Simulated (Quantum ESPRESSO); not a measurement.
K2S under changes of volume

One of the cells (33.959 Å³/atom); the others are scaled copies at fixed shape and fractional positions:

```
CELL_PARAMETERS angstrom
0.00000 3.70694 3.70694
3.70694 0.00000 3.70694
3.70694 3.70694 0.00000
ATOMIC_POSITIONS crystal
K 0.25000 0.25000 0.25000
K 0.75000 0.75000 0.75000
S 0.00000 0.00000 0.00000
```

The cell is a database's computed one.

| Property | Result |
| --- | --- |
| Program | Quantum ESPRESSO 7.5 |
| Functional | PBE |
| Potentials or basis | SSSP 1.3 efficiency PBE |
| Cutoff | 816 eV |
| Density cutoff | 6531 eV |
| k mesh | 6 × 6 × 6 |
| Occupations | fermi-dirac, width 0.05 eV |
| Spin | no spin polarisation |

| volume (Å³/atom) | energy over the lowest point (meV/atom) | pressure (GPa) | gap on the mesh (eV) |
| --- | --- | --- | --- |
| 31.921 | ? | ? | ? |
| 32.601 | 7.52 | 1.2 | 2.48 |
| 33.280 | 3.20 | 0.8 | 2.42 |
| 33.959 | 0.76 | 0.4 | 2.37 |
| 34.638 | 0.00 | 0.0 | 2.32 |
| 35.317 | 0.76 | -0.4 | 2.27 |
| 35.997 | 2.88 | -0.7 | 2.23 |

Q: What does the run at 31.921 Å³/atom give?

A: Energy over the lowest point 13.93 meV/atom; pressure 1.8 GPa; gap on the mesh 2.53 eV.

Worked out: A Birch-Murnaghan fit of order 3 (a polynomial in V^(-2/3)) to the other rows has its minimum at 34.63 Å³/atom with B0 = V·E''(V) = 18.2 GPa and B' = 4.5. It gives 13.94 meV/atom at 31.921 Å³/atom, against the run's 13.93, and -dE/dV = 1.8 GPa, against 1.8. A straight line through the other rows of the gap, of slope -2.52 eV per unit of ln V, extrapolates to 2.53 eV, against the run's 2.53.

Energies are extrapolated to zero smearing.

A mesh can miss the band edges.

Timing: 7 timed runs behind this (PBE single point; inputs of 3 atoms) took 58 to 77 s of wall time each (median 61 s), on one thread of AMD EPYC 7R43 (Zen 3). Launch command: `OMP_NUM_THREADS=1 pw.x -in pw.in > pw.out`. The hosts were shared with other jobs.
